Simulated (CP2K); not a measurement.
InP in CP2K: convergence with eps default

The system is InP.

```
In P
1.0
     4.14435    0.00000    0.00000
     2.07218    3.58911    0.00000
     2.07218    1.19637    3.38385
In P
1 1
Cartesian
  -0.1735 -0.0546 -0.1227
  6.1315 3.5490 2.5626
```

The cell isn't the ideal one: atoms moved at random, drawn with an rms of 0.15 Å.

| Quantity | Value |
| --- | --- |
| Program | CP2K 2026.2 |
| Task | single point |
| Functional | PBE |
| Potentials or basis | GTH_POTENTIALS In GTH-PBE-q13, P GTH-PBE-q5; DZVP-MOLOPT-SR-GTH basis |
| Density cutoff | 6123 eV |
| k mesh | 6 × 6 × 6 |
| Occupations | fermi-dirac, width 0.05 eV |
| Spin | no spin polarisation |

These are the settings of the first run; the series varies eps default, with any setting tied to it.

Hardware: 1 thread of Arm Neoverse V2, on a shared host.

| eps default | energy less the tightest run, at zero smearing (meV/atom) | SCF cycles | CPU time (s) | peak memory (GiB) |
| --- | --- | --- | --- | --- |
| 1.0E-6 | -0.06 | 15 | 16 | 0.27 |
| 1.0E-7 | -0.04 | 15 | 20 | 0.27 |
| 1.0E-8 | 0.01 | 15 | 24 | 0.28 |
| 1.0E-9 | 0.00 | 15 | 29 | 0.28 |
| 1.0E-10 | 0.00 | 15 | 33 | 0.28 |
| 1.0E-11 | 0.00 | 15 | 38 | 0.29 |
| 1.0E-12 | 0.00 | 15 | 44 | 0.3 |

Against the tightest run, the energy stays within 1 meV/atom from 1.0E-6 on. The tightest run that finished is the yardstick and may itself not be fully converged.
